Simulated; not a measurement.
From the elastic tensor of AlAs at 8 GPa (stress–strain coefficients) to moduli and sound speeds

The calculation used an electronic-structure code, DFT LDA, scalar-relativistic, plane waves, PAW. Settings: 420 eV plane-wave cutoff, Γ-centred 8×8×8 mesh, fixed occupations. No spin polarisation.

It takes space group F-43m (No. 216, cubic). The conventional cell has a = 5.467 Å, b = 5.467 Å, c = 5.467 Å, α = 90.00°, β = 90.00°, γ = 90.00°. Al (site symmetry -43m) has 4 As at 2.37 Å as nearest neighbours. As (site symmetry -43m) is surrounded by 4 Al at 2.37 Å.

Relaxed-ion constants (GPa, on the Cartesian axes of the calculation):
C11 = 141.7, C12 = 90.6, C13 = 90.6, C22 = 141.7, C23 = 90.6, C33 = 141.7, C44 = 55.5, C55 = 55.5, C66 = 55.5 GPa; the others vanish.

Density 4.143 g/cm³; 2 atoms in 40.84 Å³.

The values that follow are for a polycrystal of randomly turned grains, by Hill's mean where one number stands.

With S = C⁻¹: B_V = (C11+C22+C33+2(C12+C13+C23))/9, G_V = (C11+C22+C33−C12−C13−C23+3(C44+C55+C66))/15, 1/B_R = S11+S22+S33+2(S12+S13+S23), 15/G_R = 4(S11+S22+S33−S12−S13−S23)+3(S44+S55+S66); Hill is their mean. Then v_l = √((B+4G/3)/ρ), v_t = √(G/ρ), v_m = [(2/v_t³+1/v_l³)/3]^(−1/3) and Θ = (ħ/k_B)·v_m·(6π²n/V)^(1/3) for n atoms in the volume V; E = 9BG/(3B+G), ν = (3B−2G)/(2(3B+G)) and A^U = 5G_V/G_R + B_V/B_R − 6.

* Bulk modulus, Voigt / Reuss / Hill: 107.6 / 107.6 / 107.6 GPa
* Shear modulus, Voigt / Reuss / Hill: 43.5 / 37.8 / 40.6 GPa
* Young's modulus: 108 GPa
* Poisson ratio: 0.332
* Pugh ratio B/G: 2.65
* Universal anisotropy index: 0.76
* Longitudinal and transverse sound speeds: 6250 and 3132 m/s
* Debye temperature from the mean sound speed: 383 K

Cost: 1 run of about 0.85 core-minutes, on Intel Xeon Platinum 8488C (Sapphire Rapids) (shared hosts).

Compressed AlAs resists volume change much better than shear, and its shear stiffness depends strongly on direction. C44 clearly exceeds half the difference between C11 and C12, so the soft distortion is the tetragonal one. In the zinc-blende network this shear is accommodated mainly by bending the bond angles, which costs less than stretching the sp3 bonds. Trigonal shear also strains the bonds themselves, and C44 stays the larger constant even though the sublattices can shift to relieve part of that strain. The stiffest direction for uniaxial loading is therefore along the bonds, ⟨111⟩.

The B/G of 2.65 should not be read as ductility: the usual threshold is an empirical one drawn largely from metals, whereas plasticity in a tetrahedral semiconductor is limited by dislocation motion through directional bonds. Here the ratio probably reflects compression stiffening the bulk response more than the bond-bending shear. The constants satisfy the cubic criteria for stability against small homogeneous strains, but this does not settle whether zinc blende is still favoured over the NiAs-type high-pressure phase.
